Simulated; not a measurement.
SrZrO₃ (Imma) from a database of computed structures was relaxed with 3 functionals, cell and atoms free, the symmetry of the start kept (meshes: PBE 6×6×6, r2SCAN 6×6×6, PBEsol 6×6×6). Spin-unpolarised throughout; all numbers are computed.

The PBEsol result:
Space group Imma (No. 74). a = 5.796 Å, b = 8.135 Å, c = 5.814 Å, α = 90.00°, β = 90.00°, γ = 90.00°

| atom | site | symmetry | x | y | z |
| --- | --- | --- | --- | --- | --- |
| Sr | 4e | mm2 | 0.5000 | 0.2500 | 0.9881 |
| Zr | 4a | 2/m.. | 0.0000 | 0.5000 | 0.0000 |
| O | 4e | mm2 | 0.5000 | 0.2500 | 0.4146 |
| O | 8g | .2. | 0.2500 | 0.9528 | 0.2500 |

It is orthorhombic, Imma (No. 74); conventional cell a = 5.796 Å, b = 8.135 Å, c = 5.814 Å, 13.70 Å³ an atom. Around Sr lie 5 O at 2.48–2.60 Å; around Zr lie 6 O at 2.09 Å; around O lie 2 Zr at 2.09 Å and 1 Sr at 2.48 Å; around O lie 2 Zr at 2.09 Å and 2 Sr at 2.60 Å.

(1) Order the functionals by the relaxed volume, smallest first.
A. PBE
B. PBEsol
C. r2SCAN

(2) How does the cell change with r2SCAN?

(3) How does the cell change with PBE?

(4) Held at the r2SCAN cell, what mean stress does PBE find, and does its sign point to its own minimum?

Answers

(1) B (13.70 Å³/atom), C (13.92 Å³/atom), A (14.17 Å³/atom).

(2) a = 5.825 Å, b = 8.181 Å, c = 5.843 Å; the volume differs by +1.6 % from PBEsol's. Around Sr lie 7 O at 2.50–2.96 Å; around Zr lie 6 O at 2.10 Å; around O lie 2 Zr at 2.10 Å and 3 Sr at 2.50–2.96 Å (further sites aren't listed).

(3) a = 5.865 Å, b = 8.231 Å, c = 5.870 Å; the volume differs by +3.4 % from PBEsol's. Sr is surrounded by 7 O at 2.52–2.98 Å; Zr is surrounded by 6 O at 2.11 Å; O is surrounded by 2 Zr at 2.11 Å and 3 Sr at 2.52–2.98 Å (further sites aren't listed).

(4) Yes. PBE +2.83 GPa, and its relaxed volume is +1.8 % from r2SCAN's. Compression counts positive, so a positive stress asks for a larger cell.

Wall-clock times with 10 atoms in the input: PBE band structure, 8 s; PBE relaxation, 28 s; PBEsol relaxation, 36 s; r2SCAN relaxation, 53 s. They ran on 4 threads of Arm Neoverse V2. Launch command: `dft run input.yaml --threads 4 --pin off --max-ram 6451MiB --backend cpu --events-out ev --progress --plain --runs-dir out`. This isn't a like-for-like benchmark. The hosts were shared, and the program was a development build.
